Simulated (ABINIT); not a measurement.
Crystal: YSb.

```xyz
2
Lattice="0.0000 3.0950 3.0950 3.0950 0.0000 3.0950 3.0950 3.0950 0.0000" Properties=species:S:1:pos:R:3 pbc="T T T"
Sb    0.0000    0.0000    0.0000
Y     3.0950    3.0950    3.0950
```

Base run:

```yaml
Program: ABINIT 10.8.3 (patched build)
Functional: PBEsol
Potentials_or_basis: PseudoDojo NC SR PBEsol v0.4.1 standard
Cutoff: 980 eV
k_mesh: 6 × 6 × 6, with 4 shifts
Occupations: fermi-dirac, width 0.05 eV
Spin: no spin polarisation
```

Its results: pressure -2.9 GPa.

Question: The run is repeated on the same cell with these changes: cutoff from 980 eV to 1088 eV; k mesh from 6 × 6 × 6, with 4 shifts to 6 × 6 × 6. What comes out?

Answer: Pressure -2.2 GPa.

Of two timed runs behind this, the shorter took 30 s of wall time and the longer 3.4 min, on one thread of Arm Neoverse V2 or Intel Xeon 6975P-C (Granite Rapids). Shared hosts.
